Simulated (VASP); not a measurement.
# FeSb2S4 (Berthierite) (Pnma) in VASP: a series of runs, part 2 of 2

VASP 6.6.1.

## (3) Electric field gradients, LDA+U, collinear spin, ferromagnetic start

Contents of INCAR:

```
PREC     = Accurate       # precision mode
ENCUT    = 520            # plane-wave cutoff, eV
EDIFF    = 1E-7           # SCF threshold, eV
ISMEAR   = -1             # smearing method
SIGMA    = 0.02           # smearing width, eV
LREAL    = False          # projectors in reciprocal space
LASPH    = True           # aspherical terms in the spheres
NELM     = 150            # most SCF steps
ALGO     = Normal         # electronic algorithm
ISIF     = 2              # what is computed and relaxed
LWAVE    = False          # write WAVECAR
LCHARG   = False          # write CHGCAR
ISPIN    = 2              # spin polarisation
MAGMOM   = 4 4 4 4 0 0 0 0 0 0 0 0 0 0 0 0 0 0 0 0 0 0 0 0 0 0 0 0 # initial moments
LORBIT   = 11             # projections on sites
LMAXMIX  = 4              # l up to which the mixer works
LDAU     = True           # DFT+U
LDAUTYPE = 2            
LDAUL    = 2 -1 -1        # shell
LDAUU    = 4 0 0          # U, eV
LDAUJ    = 0 0 0        
LDAUPRINT= 1            
LEFG     = True
```

Contents of KPOINTS:

```
Automatic mesh
0
Gamma
  2 6 2
```

Contents of POSCAR:

```
FeSb2S4
1.0
   11.4010000000      0.0000000000      0.0000000000
    0.0000000000      3.7580000000      0.0000000000
    0.0000000000      0.0000000000     14.1480000000
Fe Sb S
4 8 16
Direct
    0.3166100000      0.2500000000      0.6651600000
    0.6833900000      0.7500000000      0.3348400000
    0.8166100000      0.2500000000      0.8348400000
    0.1833900000      0.7500000000      0.1651600000
    0.1445700000      0.2500000000      0.9370500000
    0.8554300000      0.7500000000      0.0629500000
    0.6445700000      0.2500000000      0.5629500000
    0.3554300000      0.7500000000      0.4370500000
    0.0387600000      0.7500000000      0.6144900000
    0.9612400000      0.2500000000      0.3855100000
    0.5387600000      0.7500000000      0.8855100000
    0.4612400000      0.2500000000      0.1144900000
    0.1955000000      0.7500000000      0.7298000000
    0.8045000000      0.2500000000      0.2702000000
    0.6955000000      0.7500000000      0.7702000000
    0.3045000000      0.2500000000      0.2298000000
    0.4220000000      0.2500000000      0.8158000000
    0.5780000000      0.7500000000      0.1842000000
    0.9220000000      0.2500000000      0.6842000000
    0.0780000000      0.7500000000      0.3158000000
    0.2236000000      0.2500000000      0.5055000000
    0.7764000000      0.7500000000      0.4945000000
    0.7236000000      0.2500000000      0.9945000000
    0.2764000000      0.7500000000      0.0055000000
    0.4506000000      0.7500000000      0.5954000000
    0.5494000000      0.2500000000      0.4046000000
    0.9506000000      0.7500000000      0.9046000000
    0.0494000000      0.2500000000      0.0954000000
```

Potentials or basis: VASP PAW LDA potentials, release 64 (Fe, Sb, S).

The run is started by

```sh
cat potpaw_LDA.64/Fe/POTCAR potpaw_LDA.64/Sb/POTCAR potpaw_LDA.64/S/POTCAR > POTCAR
mpirun -np 1 vasp_std > vasp.out
```

OUTCAR:

```text
PREC = Accurate
   ENCUT = 520
   EDIFF = 1E-7
   ISMEAR = -1
   LREAL = False
   LASPH = True
   NELM = 150
   ISIF = 2
   ISPIN = 2
   LORBIT = 11

 ion  position               nearest neighbor table
   1  0.317  0.250  0.665-  17 2.45  21 2.50  13 2.50  13 2.50  25 2.62  25 2.62
   2  0.683  0.750  0.335-  18 2.45  22 2.50  14 2.50  14 2.50  26 2.62  26 2.62
   3  0.817  0.250  0.835-  19 2.45  23 2.50  15 2.50  15 2.50  27 2.62  27 2.62
   4  0.183  0.750  0.165-  20 2.45  24 2.50  16 2.50  16 2.50  28 2.62  28 2.62
   5  0.145  0.250  0.937-  28 2.49  24 2.59  24 2.59  27 2.94  27 2.94
   6  0.855  0.750  0.063-  27 2.49  23 2.59  23 2.59  28 2.94  28 2.94
   7  0.645  0.250  0.563-  26 2.49  22 2.59  22 2.59  25 2.94  25 2.94
   8  0.355  0.750  0.437-  25 2.49  21 2.59  21 2.59  26 2.94  26 2.94
   9  0.039  0.750  0.614-  13 2.42  19 2.51  19 2.51  21 3.22  21 3.22
  10  0.961  0.250  0.386-  14 2.42  20 2.51  20 2.51  22 3.22  22 3.22
  11  0.539  0.750  0.886-  15 2.42  17 2.51  17 2.51  23 3.22  23 3.22
  12  0.461  0.250  0.114-  16 2.42  18 2.51  18 2.51  24 3.22  24 3.22
  13  0.196  0.750  0.730-   9 2.42   1 2.50   1 2.50
  14  0.804  0.250  0.270-  10 2.42   2 2.50   2 2.50
  15  0.696  0.750  0.770-  11 2.42   3 2.50   3 2.50
  16  0.304  0.250  0.230-  12 2.42   4 2.50   4 2.50
  17  0.422  0.250  0.816-   1 2.45  11 2.51  11 2.51
  18  0.578  0.750  0.184-   2 2.45  12 2.51  12 2.51
  19  0.922  0.250  0.684-   3 2.45   9 2.51   9 2.51
  20  0.078  0.750  0.316-   4 2.45  10 2.51  10 2.51
  21  0.224  0.250  0.505-   1 2.50   8 2.59   8 2.59   9 3.22   9 3.22
  22  0.776  0.750  0.495-   2 2.50   7 2.59   7 2.59  10 3.22  10 3.22
  23  0.724  0.250  0.995-   3 2.50   6 2.59   6 2.59  11 3.22  11 3.22
  24  0.276  0.750  0.005-   4 2.50   5 2.59   5 2.59  12 3.22  12 3.22
  25  0.451  0.750  0.595-   8 2.49   1 2.62   1 2.62   7 2.94   7 2.94
  26  0.549  0.250  0.405-   7 2.49   2 2.62   2 2.62   8 2.94   8 2.94
  27  0.951  0.750  0.905-   6 2.49   3 2.62   3 2.62   5 2.94   5 2.94
  28  0.049  0.250  0.095-   5 2.49   4 2.62   4 2.62   6 2.94   6 2.94

  LATTYP: Found a simple orthorhombic cell.
 ALAT       =     3.7580000000
 B/A-ratio  =     3.0337945716
 C/A-ratio  =     3.7647684939

  Lattice vectors:

 A1 = (   0.0000000000,  -3.7580000000,   0.0000000000)
 A2 = (  11.4010000000,   0.0000000000,   0.0000000000)
 A3 = (   0.0000000000,   0.0000000000,  14.1480000000)

Analysis of symmetry for initial positions (statically):
=====================================================================
 Subroutine PRICEL returns:
 Original cell was already a primitive cell.

 Routine SETGRP: Setting up the symmetry group for a
 simple orthorhombic supercell.

 Subroutine GETGRP returns: Found  8 space group operations
 (whereof  2 operations were pure point group operations)
 out of a pool of  8 trial point group operations.

The static configuration has the point symmetry S_2 .
 The point group associated with its full space group is D_2h.

Analysis of symmetry for dynamics (positions and initial velocities):
=====================================================================
 Subroutine PRICEL returns:
 Original cell was already a primitive cell.

 Routine SETGRP: Setting up the symmetry group for a
 simple orthorhombic supercell.

[... 3530 lines left out ...]

  FORCE on cell =-STRESS in cart. coord.  units (eV):
  Direction    XX          YY          ZZ          XY          YZ          ZX
  --------------------------------------------------------------------------------------
  -------------------------------------------------------------------------------------
  Total       -9.5576813     -9.4060733     -7.6715049      0.0000000      0.0000000      0.0000000
  in kB      -25.2620364    -24.8613191    -20.2766580      0.0000000      0.0000000      0.0000000
  external PRESSURE =     -23.4666712 kB  Pullay stress =       0.0000000 kB

 VOLUME and BASIS-vectors are now :
 -----------------------------------------------------------------------------
  energy-cutoff  :      520.00
  volume of cell :      606.17
      direct lattice vectors                 reciprocal lattice vectors
    11.401000000  0.000000000  0.000000000     0.087711604  0.000000000  0.000000000
     0.000000000  3.758000000  0.000000000     0.000000000  0.266098989  0.000000000
     0.000000000  0.000000000 14.148000000     0.000000000  0.000000000  0.070681368

 POSITION                                       TOTAL-FORCE (eV/Angst)
 -----------------------------------------------------------------------------------
      3.60967      0.93950      9.41068         0.081985      0.000000     -0.024879
      7.79133      2.81850      4.73732        -0.081985      0.000000      0.024879
      9.31017      0.93950     11.81132         0.081985      0.000000      0.024879
      2.09083      2.81850      2.33668        -0.081985     -0.000000     -0.024879
      1.64824      0.93950     13.25738        -0.048789     -0.000000     -0.133328
      9.75276      2.81850      0.89062         0.048789     -0.000000      0.133328
[... 20 lines left out ...]
     10.83779      2.81850     12.79828        -0.054830     -0.000000     -0.218226
      0.56321      0.93950      1.34972         0.054830     -0.000000      0.218226
 -----------------------------------------------------------------------------------
    total drift:                                0.000000     -0.000000     -0.000000

  FREE ENERGIE OF THE ION-ELECTRON SYSTEM (eV)
  ---------------------------------------------------
  free  energy   TOTEN  =      -148.0901834126 eV

  energy  without entropy=     -148.0901834120  energy(sigma->0) =     -148.09018341

 Electric field gradients (V/A^2)
---------------------------------------------------------------------
 ion       V_xx      V_yy      V_zz      V_xy      V_xz      V_yz
---------------------------------------------------------------------
   1     135.545  -101.638   -33.908     0.000  -134.955    -0.000
   2     135.545  -101.638   -33.908     0.000  -134.955    -0.000
   3     135.545  -101.638   -33.908     0.000   134.955    -0.000
   4     135.545  -101.638   -33.908     0.000   134.955     0.000
   5     105.388    66.215  -171.603     0.000     4.825    -0.000
   6     105.388    66.215  -171.603     0.000     4.825     0.000
[... 20 lines left out ...]
  27      -1.163   -42.835    43.998     0.000   -41.364    -0.000
  28      -1.163   -42.835    43.998     0.000   -41.364     0.000
---------------------------------------------------------------------

 Electric field gradients after diagonalization (V/A^2)
 (convention: |V_zz| > |V_xx| > |V_yy|)
----------------------------------------------------------------------
 ion       V_xx      V_yy      V_zz     asymmetry (V_yy - V_xx)/ V_zz
----------------------------------------------------------------------
   1    -108.528  -101.638   210.166       0.033
   2    -108.528  -101.638   210.166       0.033
   3    -108.528  -101.638   210.166       0.033
   4    -108.528  -101.638   210.166       0.033
   5     105.472    66.215  -171.687       0.229
   6     105.472    66.215  -171.687       0.229
[... 20 lines left out ...]
  27     -42.835   -25.709    68.544       0.250
  28     -42.835   -25.709    68.544       0.250
----------------------------------------------------------------------

           NMR quadrupolar parameters

 Cq : quadrupolar parameter    Cq=e*Q*V_zz/h
 eta: asymmetry parameters     (V_yy - V_xx)/ V_zz
 Q  : nuclear electric quadrupole moment in mb (millibarn)
----------------------------------------------------------------------
 ion       Cq(MHz)       eta       Q (mb)
----------------------------------------------------------------------
   1       0.508       0.033       1.000
   2       0.508       0.033       1.000
   3       0.508       0.033       1.000
   4       0.508       0.033       1.000
   5      -0.415       0.229       1.000
   6      -0.415       0.229       1.000
[... 20 lines left out ...]
  27       0.166       0.250       1.000
  28       0.166       0.250       1.000
----------------------------------------------------------------------

 total charge

# of ion       s       p       d       tot
------------------------------------------
    1        0.325   0.351   6.086   6.763
    2        0.325   0.351   6.086   6.763
    3        0.325   0.351   6.086   6.763
    4        0.325   0.351   6.086   6.763
    5        1.303   0.926   0.076   2.304
    6        1.303   0.926   0.076   2.304
[... 20 lines left out ...]
   27        1.352   2.336   0.000   3.688
   28        1.352   2.336   0.000   3.688
--------------------------------------------------
tot         33.188  46.591  24.958 104.737

 magnetization (x)

# of ion       s       p       d       tot
------------------------------------------
    1        0.023   0.024   3.505   3.552
    2        0.023   0.024   3.505   3.552
    3        0.023   0.024   3.505   3.552
    4        0.023   0.024   3.505   3.552
    5        0.004   0.013   0.002   0.019
    6        0.004   0.013   0.002   0.019
[... 20 lines left out ...]
   27        0.010   0.044   0.000   0.054
   28        0.010   0.044   0.000   0.054
--------------------------------------------------
tot          0.230   0.800  14.035  15.066
```

Wall time 1.8 h (1 thread of Intel Xeon Platinum 8488C (Sapphire Rapids), shared host); peak memory 1.4 GiB.

Results:

| Quantity | Value |
| --- | --- |
| Free energy | -148.0902 eV |
| Pressure | -2.3 GPa |
| Largest force | 0.327 eV/Å |
| Band gap on the k mesh | 0.76 eV, indirect (least direct gap 0.87 eV) |
| Net moment | 16.00 μB per cell |
| Site moments | Fe +3.55; Sb +0.02, +0.01; S +0.06, +0.03, +0.04, +0.05 μB |
| Valence electrons inside the program's atomic spheres | Fe 6.76; Sb 2.30, 2.36; S 3.70, 3.69 |

Forces on the atoms (eV/Å):
```
Fe   0.082  0.000 -0.025
Fe  -0.082  0.000  0.025
Fe   0.082  0.000  0.025
Fe  -0.082  0.000 -0.025
Sb  -0.049  0.000 -0.133
Sb   0.049  0.000  0.133
Sb  -0.049  0.000  0.133
Sb   0.049  0.000 -0.133
Sb   0.042  0.000 -0.238
Sb  -0.042  0.000  0.238
Sb   0.042  0.000  0.238
Sb  -0.042  0.000 -0.238
S    0.301  0.000  0.038
S   -0.301  0.000 -0.038
S    0.301  0.000 -0.038
S   -0.301  0.000  0.038
S   -0.224  0.000 -0.238
S    0.224  0.000  0.238
S   -0.224  0.000  0.238
S    0.224  0.000 -0.238
S   -0.011  0.000  0.219
S    0.011  0.000 -0.219
S   -0.011  0.000 -0.219
S    0.011  0.000  0.219
S   -0.055  0.000  0.218
S    0.055  0.000 -0.218
S   -0.055  0.000 -0.218
S    0.055  0.000  0.218
```

Stress tensor (GPa, compression positive):
```
-2.53  0.00  0.00
 0.00 -2.49  0.00
 0.00  0.00 -2.03
```

Levels at points of the mesh, in eV from the valence-band top:
Spin up:
```
           k point  band 89  band 90  band 91  band 92  band 93  band 94  band 95  band 96
(0.00, 0.00, 0.00)    -0.23    -0.19    -0.17    -0.03     1.01     1.05     1.11     1.48
(0.50, 0.00, 0.00)    -0.43    -0.43    -0.20    -0.20     1.02     1.02     1.65     1.65
(0.00, 0.50, 0.00)    -0.73    -0.73    -0.56    -0.56     1.21     1.21     1.69     1.69
(0.50, 0.50, 0.00)    -0.79    -0.79    -0.79    -0.79     1.54     1.54     1.54     1.54
(0.00, 0.00, 0.50)    -0.37    -0.37    -0.03    -0.03     1.07     1.07     1.23     1.23
(0.50, 0.00, 0.50)    -0.43    -0.43    -0.08    -0.08     1.05     1.05     1.50     1.50
(0.00, 0.50, 0.50)    -0.72    -0.72    -0.68    -0.68     1.27     1.27     1.56     1.56
(0.50, 0.50, 0.50)    -0.71    -0.71    -0.71    -0.71     1.38     1.38     1.38     1.38
```
Spin down:
```csv
k point,band 74,band 75,band 76,band 77,band 78,band 79
"(0.00, 0.00, 0.00)",-0.83,-0.66,-0.43,0.84,0.90,1.09
"(0.50, 0.00, 0.00)",-0.93,-0.45,-0.45,0.79,0.79,1.19
"(0.00, 0.50, 0.00)",-0.87,-0.62,-0.62,0.76,0.76,1.40
"(0.50, 0.50, 0.00)",-0.84,-0.84,-0.84,1.00,1.00,1.00
"(0.00, 0.00, 0.50)",-0.77,-0.61,-0.61,0.91,0.91,1.12
"(0.50, 0.00, 0.50)",-0.84,-0.62,-0.62,0.85,0.85,1.16
"(0.00, 0.50, 0.50)",-0.87,-0.69,-0.69,0.81,0.81,1.18
"(0.50, 0.50, 0.50)",-0.85,-0.85,-0.85,1.03,1.03,1.03
```

Electric field gradients, principal values (V/Å²):
| atom | Vxx | Vyy | Vzz |
| --- | --- | --- | --- |
| 1 Fe | -101.638 | -108.528 | 210.166 |
| 2 Fe | -101.638 | -108.528 | 210.166 |
| 3 Fe | -101.638 | -108.528 | 210.166 |
| 4 Fe | -101.638 | -108.528 | 210.166 |
| 5 Sb | 66.215 | 105.472 | -171.687 |
| 6 Sb | 66.215 | 105.472 | -171.687 |
| 7 Sb | 66.215 | 105.472 | -171.687 |
| 8 Sb | 66.215 | 105.472 | -171.687 |
| 9 Sb | 94.014 | 130.229 | -224.243 |
| 10 Sb | 94.014 | 130.229 | -224.243 |
| 11 Sb | 94.014 | 130.229 | -224.243 |
| 12 Sb | 94.014 | 130.229 | -224.243 |
| 13 S | -39.640 | -70.597 | 110.237 |
| 14 S | -39.640 | -70.597 | 110.237 |
| 15 S | -39.640 | -70.597 | 110.237 |
| 16 S | -39.640 | -70.597 | 110.237 |
| 17 S | 51.433 | 102.356 | -153.789 |
| 18 S | 51.433 | 102.356 | -153.789 |
| 19 S | 51.433 | 102.356 | -153.789 |
| 20 S | 51.433 | 102.356 | -153.789 |
| 21 S | 45.760 | 52.305 | -98.065 |
| 22 S | 45.760 | 52.305 | -98.065 |
| 23 S | 45.760 | 52.305 | -98.065 |
| 24 S | 45.760 | 52.305 | -98.065 |
| 25 S | -25.709 | -42.835 | 68.544 |
| 26 S | -25.709 | -42.835 | 68.544 |
| 27 S | -25.709 | -42.835 | 68.544 |
| 28 S | -25.709 | -42.835 | 68.544 |

Eigenvalues of the final occupation matrices:
```tsv
site	spin	trace	eigenvalues
site 1 d	1	4.81	0.94 0.95 0.95 0.98 0.98
site 1 d	2	1.30	0.03 0.04 0.16 0.18 0.90
site 2 d	1	4.81	0.94 0.95 0.95 0.98 0.98
site 2 d	2	1.30	0.03 0.04 0.16 0.18 0.90
site 3 d	1	4.81	0.94 0.95 0.95 0.98 0.98
site 3 d	2	1.30	0.03 0.04 0.16 0.18 0.90
site 4 d	1	4.81	0.94 0.95 0.95 0.98 0.98
site 4 d	2	1.30	0.03 0.04 0.16 0.18 0.90
```

Caveat: spin-orbit coupling is left out, which moves the levels of the heavy elements; only a ferromagnetic start was run, and an antiferromagnetic order may lie lower in energy. The state reached can hang on the start; a lower one may exist.

## (4) Electric field gradients, PBEsol+U, collinear spin, ferromagnetic start

Changes to INCAR since step 3:

```diff
@@ -1,3 +1,3 @@
 PREC     = Accurate       # precision mode
-ENCUT    = 520            # plane-wave cutoff, eV
+ENCUT    = 200            # plane-wave cutoff, eV
 EDIFF    = 1E-7           # SCF threshold, eV
@@ -22,2 +22,3 @@
 LDAUPRINT= 1            
+GGA      = PS             # functional
 LEFG     = True
```

KPOINTS is that of step 3.

POSCAR is that of step 3.

Potentials or basis: VASP PAW PBE potentials, release 64 (Fe, Sb, S).

The run is started by

```sh
cat potpaw_PBE.64/Fe/POTCAR potpaw_PBE.64/Sb/POTCAR potpaw_PBE.64/S/POTCAR > POTCAR
mpirun -np 1 vasp_std > vasp.out
```

OUTCAR:

```text
PREC = Accurate
   ENCUT = 200
   EDIFF = 1E-7
   ISMEAR = -1
   LREAL = False
   LASPH = True
   NELM = 150
   ISIF = 2
   ISPIN = 2
   LORBIT = 11
   GGA = PS

 ion  position               nearest neighbor table
   1  0.317  0.250  0.665-  17 2.45  21 2.50  13 2.50  13 2.50  25 2.62  25 2.62
   2  0.683  0.750  0.335-  18 2.45  22 2.50  14 2.50  14 2.50  26 2.62  26 2.62
   3  0.817  0.250  0.835-  19 2.45  23 2.50  15 2.50  15 2.50  27 2.62  27 2.62
   4  0.183  0.750  0.165-  20 2.45  24 2.50  16 2.50  16 2.50  28 2.62  28 2.62
   5  0.145  0.250  0.937-  28 2.49  24 2.59  24 2.59  27 2.94  27 2.94
   6  0.855  0.750  0.063-  27 2.49  23 2.59  23 2.59  28 2.94  28 2.94
   7  0.645  0.250  0.563-  26 2.49  22 2.59  22 2.59  25 2.94  25 2.94
   8  0.355  0.750  0.437-  25 2.49  21 2.59  21 2.59  26 2.94  26 2.94
   9  0.039  0.750  0.614-  13 2.42  19 2.51  19 2.51  21 3.22  21 3.22
  10  0.961  0.250  0.386-  14 2.42  20 2.51  20 2.51  22 3.22  22 3.22
  11  0.539  0.750  0.886-  15 2.42  17 2.51  17 2.51  23 3.22  23 3.22
  12  0.461  0.250  0.114-  16 2.42  18 2.51  18 2.51  24 3.22  24 3.22
[... 3714 lines left out ...]
----------------------------------------------------------------------
   1       0.515       0.029       1.000
   2       0.515       0.029       1.000
   3       0.515       0.029       1.000
   4       0.515       0.029       1.000
   5      -0.412       0.220       1.000
   6      -0.412       0.220       1.000
[... 20 lines left out ...]
  27       0.156       0.265       1.000
  28       0.156       0.265       1.000
----------------------------------------------------------------------

 total charge

# of ion       s       p       d       tot
------------------------------------------
    1        0.319   0.350   6.202   6.870
    2        0.319   0.350   6.202   6.870
    3        0.319   0.350   6.202   6.870
    4        0.319   0.350   6.202   6.870
    5        1.298   0.917   0.072   2.287
    6        1.298   0.917   0.072   2.287
[... 20 lines left out ...]
   27        1.357   2.414   0.000   3.771
   28        1.357   2.414   0.000   3.771
--------------------------------------------------
tot         33.201  47.800  25.382 106.383

 magnetization (x)

# of ion       s       p       d       tot
------------------------------------------
    1        0.028   0.026   3.577   3.631
    2        0.028   0.026   3.577   3.631
    3        0.028   0.026   3.577   3.631
    4        0.028   0.026   3.577   3.631
    5        0.003   0.013   0.001   0.018
    6        0.003   0.013   0.001   0.018
[... 20 lines left out ...]
   27        0.010   0.042   0.000   0.052
   28        0.010   0.042   0.000   0.052
--------------------------------------------------
tot          0.255   0.756  14.318  15.330
```

Run time: 19 min. Hardware: 1 thread of Intel Xeon Platinum 8488C (Sapphire Rapids), shared host; peak memory 0.52 GiB.

The run converged, but a check on its numbers failed (symmetry, net force, bounds or a known fault of this set-up), so they aren't taken as properties of the crystal.

Caveat: the cutoff lies under the usual one of these potentials, so the numbers hold a large basis-set error; the PAW data sets were made with another functional, which shifts forces and pressure a little; spin-orbit coupling is left out, which moves the levels of the heavy elements; only a ferromagnetic start was run, and an antiferromagnetic order may lie lower in energy.
